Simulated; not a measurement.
## Field gradients of BaCu₂GeS₄ from run to run

Cell of run 1: a COD entry, taken as it stands.

```
CELL_PARAMETERS angstrom
6.21500 0.00000 0.00000
-3.10750 5.38235 0.00000
0.00000 0.00000 15.53400
ATOMIC_POSITIONS crystal
Ba 0.89710 0.66670 0.25000
Ba 0.33330 0.23040 0.58333
Ba 0.76960 0.10290 0.91667
Cu 0.25870 0.25580 0.33940
Cu 0.74420 0.00290 0.67273
Cu 0.99710 0.74130 0.00607
Cu 0.66670 0.07500 0.15970
Cu 0.92500 0.59170 0.49303
Cu 0.40830 0.33330 0.82637
Ge 0.33330 0.38070 0.08240
Ge 0.61930 0.95260 0.41573
Ge 0.04740 0.66670 0.74907
S 0.00350 0.42920 0.08840
S 0.57080 0.57430 0.42173
S 0.42570 0.99650 0.75507
S 0.66390 0.75980 0.08160
S 0.24020 0.90410 0.41493
S 0.09590 0.33610 0.74827
S 0.37030 0.18700 0.19830
S 0.81300 0.18330 0.53163
S 0.81670 0.62970 0.86497
S 0.85320 0.14860 0.30590
S 0.85140 0.70460 0.63923
S 0.29540 0.14680 0.97257
```

Atoms are numbered from 1 in the order listed; like atoms form one site, named after its first atom.

Relaxed positions (PBE, cell held):

```
CELL_PARAMETERS angstrom
6.21500 0.00000 0.00000
-3.10750 5.38235 0.00000
0.00000 0.00000 15.53400
ATOMIC_POSITIONS crystal
Ba 0.89818 0.66663 0.25073
Ba 0.33337 0.23156 0.58406
Ba 0.76844 0.10182 0.91739
Cu 0.26327 0.24346 0.33979
Cu 0.75654 0.01980 0.67313
Cu 0.98020 0.73673 0.00646
Cu 0.68642 0.08986 0.16161
Cu 0.91014 0.59656 0.49494
Cu 0.40344 0.31358 0.82828
Ge 0.33333 0.37787 0.08404
Ge 0.62213 0.95546 0.41738
Ge 0.04454 0.66667 0.75071
S 0.99918 0.43092 0.08605
S 0.56908 0.56826 0.41939
S 0.43174 0.00082 0.75272
S 0.66751 0.76506 0.08206
S 0.23494 0.90245 0.41539
S 0.09755 0.33249 0.74872
S 0.37728 0.17931 0.19874
S 0.82069 0.19797 0.53207
S 0.80203 0.62272 0.86541
S 0.86462 0.15393 0.30268
S 0.84607 0.71069 0.63601
S 0.28931 0.13538 0.96934
```

All runs are DFT with the program (plane waves and PAW, scalar-relativistic unless spin–orbit coupling is named, Γ-centred meshes, Fermi–Dirac smearing where given) in this cell.

Run 1: PBE, atoms as given; 420 eV, 5×5×2 k-points, smearing 0.02 eV.
Run 2: PBE, atoms relaxed; 420 eV, 5×5×2 k-points, smearing 0.02 eV.
Run 3: r2SCAN, at the relaxed atoms; 500 eV, 5×5×2 k-points, smearing 0.02 eV.

(1) What does each run give, and what moves the gradients most?

Results:

(1) 

```json
{"run": "1", "Ge V_zz (η)": "-2.44 (0.40)", "S13 V_zz (η)": "12.20 (0.88)", "S19 V_zz (η)": "12.32 (0.84)"}
{"run": "2", "Ge V_zz (η)": "1.64 (0.65)", "S13 V_zz (η)": "12.92 (0.84)", "S19 V_zz (η)": "13.36 (0.74)"}
{"run": "3", "Ge V_zz (η)": "1.67 (0.63)", "S13 V_zz (η)": "13.21 (0.77)", "S19 V_zz (η)": "13.69 (0.67)"}
```

V_zz in 10²¹ V/m²; 3 of the 8 sets of like atoms are followed. Against run 1, the gradient tensors on these sites move by at most 1.81 in run 2 (Ge), 1.81 in run 3 (Ge). Taken one at a time, the positions of the atoms (as given or relaxed) move the tensors on these sites by up to 1.81 (largest principal value of the change, on Ge), the functional (r2SCAN with its higher cutoff) by 0.54 (S19). On some sites the largest principal value moves to another axis from run to run, and the sign of V_zz can flip with it.

In runs 1, 3 the atoms aren't at the calculated equilibrium (largest force 1.0, 0.26 eV/Å).

Run times: 3 timed runs behind this (inputs of 24 atoms) took 2.4 to 6.4 min of wall time each, on one thread of Intel Xeon Platinum 8259CL (Skylake/Cascade Lake). Launch command: `dft run input.yaml --threads 1 --pin off --max-ram 3072MiB --backend cpu --events-out ev --progress --plain --runs-dir out`. The hosts were shared, so the times are rough. The program was a development build.
